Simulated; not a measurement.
Level of theory: DFT PBE, scalar-relativistic, plane waves, PAW. Settings: cutoff 420 eV, Γ-centred meshes spaced at most about 0.3 Å⁻¹, and about 0.25 Å⁻¹ or finer for metals (2π included), Gaussian smearing. No spin polarisation.

All energies are static (0 K, no zero-point motion).

Two relaxed structures of Al₂Cu:

A.

```xyz
6
Lattice="-3.0260 3.0260 2.4422 3.0260 -3.0260 2.4422 3.0260 3.0260 -2.4422" Properties=species:S:1:pos:R:3 pbc="T T T"
Al    0.9607    2.0653    2.4422
Al    0.9607    3.9867    0.0000
Al    2.0653   -0.9607    2.4422
Al    2.0653    0.9607    0.0000
Cu    0.0000    0.0000    1.2211
Cu    0.0000    0.0000    3.6632
```

B.

```xyz
6
Lattice="2.8789 0.0000 0.0000 -1.4394 2.4932 0.0000 0.0000 0.0000 12.3659" Properties=species:S:1:pos:R:3 pbc="T T T"
Al    0.0000    1.6621    5.0454
Al    1.4394    0.8311   11.2284
Al    0.0000    1.6621    1.1376
Al    1.4394    0.8311    7.3205
Cu    0.0000    0.0000    3.0915
Cu    0.0000    0.0000    9.2744
```

**Question.** Which form is favoured at zero pressure, and by what margin per atom?

**Answer.** A is lower, by 59 meV/atom. A has space group I4/mcm (No. 140), 14.9 Å³/atom and no gap on its mesh; B has space group P6_3/mmc (No. 194), 14.8 Å³/atom and no gap. Counting all near atoms (those within 1.25 times the shortest distance at each site; a plus sign parts nearer from farther groups), A has Al 15, Cu 10 and B has Al 12, Cu 6+6. In A, around Al lie 4 Cu at 2.58 Å, 1 Al at 2.72 Å, 2 Al at 2.90 Å and 8 Al at 3.11–3.22 Å; around Cu lie 2 Cu at 2.44 Å and 8 Al at 2.58 Å. In B, Al has 3 Cu at 2.57 Å and 9 Al at 2.82–2.88 Å; Cu has 6 Al at 2.57 Å and 6 Cu at 2.88 Å. Origin: A, reached from a cell as deposited in COD, among other starts; B, invented. Shaken at random and relaxed again, A came back. The lowest form computed isn't among them: it has the fluorite type, space group Fm-3m (No. 225), 16.1 Å³/atom, is reached from a Materials Project cell (its symmetry changed) and lies 23 meV/atom below the best shown.

Cells without such a test can be saddle points. Some candidate types were left out of the draw beforehand, so a known form may be missing.
